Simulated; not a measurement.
# Structures of CaZnF4: which is lowest?

Plane-wave DFT with scalar-relativistic PAW potentials, cutoff 420 eV, Γ-centred meshes chosen by cell and gap, Gaussian smearing with energies taken to zero width. Every cell was relaxed (cell and atoms) in a run of its own, within the symmetry of its start. Functional: PBEsol.

Relaxed structures (starts from databases or built by putting these elements on another compound's sites):
A. I4_1/a, 12 atoms in the computed cell, a = 5.251 Å, c = 10.991 Å; sites (symmetry × multiplicity) Ca -4.. × 4, Zn -4.. × 4, F 1 × 16; start: database
B. I4_1/amd, 12 atoms in the computed cell, a = 7.157 Å, c = 6.844 Å; sites (symmetry × multiplicity) Ca -4m2 × 4, Zn -4m2 × 4, F .m. × 16; start: built

Q: Rank them by energy. Could pressure change the order?

A:
| structure | group | E − E(lowest) (meV/atom) | V (Å³/atom) | gap on mesh (eV) |
| --- | --- | --- | --- | --- |
| A | I4_1/a | 0.0 | 12.63 | 5.23 |
| B | I4_1/amd | 51 | 14.61 | 4.93 |

A is lowest, 51 meV/atom under B. The lowest is also the densest of these, so pressure wouldn't bring one of the others in at first order. Other structures may lie lower than all of these, and vibrations aren't counted.

Run times: of two timed runs behind this (PBEsol cell relaxation; inputs of 12 atoms), the shorter took 50 s of wall time and the longer 3 min, on one thread of Intel Xeon Platinum 8375C (Ice Lake) or Intel Xeon at 2.7 GHz. The hosts were shared, and the program was a development build.
